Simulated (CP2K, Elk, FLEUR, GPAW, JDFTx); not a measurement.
## Equation of state of Pb under PBEsol

The structure is cubic, space group Fm-3m (No. 225). Conventional cell: a = 4.950 Å, b = 4.950 Å, c = 4.950 Å, α = 90.00°, β = 90.00°, γ = 90.00°. Around Pb (site symmetry m-3m) lie 12 Pb at 3.50 Å.

The cell was scaled at fixed shape and fractions and run with CP2K, POTENTIAL_UZH Pb GTH-PBE-q4; TZVP-MOLOPT-PBE-GTH basis; PBEsol, k mesh 9 × 9 × 9 on the cell of 1 atom, fermi-dirac occupations of 0.05 eV, no spin polarisation, no spin-orbit coupling. The potentials were made for PBE. Energies are those that the program minimises, any entropy of the smearing included. For a metal such a mesh isn't converged to the digits shown.

| V (Å³/atom) | energy over the lowest row (meV/atom) |
| --- | --- |
| 28.5032 | 60.56 |
| 29.1097 | ? |
| 29.7161 | 22.39 |
| 30.3226 | 10.73 |
| 30.9290 | 3.41 |
| 31.5355 | 0.00 |
| 32.1419 | 0.11 |

Question: Fit the third-order Birch-Murnaghan form, give V0, B0 and B′, and predict the energy left open.

Answer: With y = (V0/V)^(2/3), E = E0 + (9 V0 B0/16) [(y - 1)³ B′ + (y - 1)² (6 - 4y)]. Least squares through the rows shown give V0 = 31.8150 Å³/atom, E0 = -0.37 meV, B0 = 46.73 GPa (1 eV/Å³ = 160.218 GPa) and B′ = 4.25, with a largest miss of 0.01 meV. At V = 29.1097 the form with these constants gives 38.82 meV; the run gave 38.83 meV an atom. Other set-ups at this level, from all their volumes (Å³/atom, GPa): Elk, all-electron APW+lo, large basis: V0 29.961, B0 48.99; FLEUR, all-electron, FLAPW: V0 29.963, B0 49.18; GPAW, PAW data sets generated for this functional: V0 29.783, B0 50.06; JDFTx, PseudoDojo-SR-PBEsol-0.4.1-standard: V0 29.947, B0 49.24. Measured volume: 30.32 Å³/atom at 298.15 K (COD entry, doi:10.1063/1.1698520), so the fit lies +4.9 % from it. The runs are for a static lattice.

Wall times, where recorded: PBEsol equation of state in GPAW, 62 s on one thread of Arm Neoverse V1. The times give a sense of scale. The hosts were shared, so the times are rough.
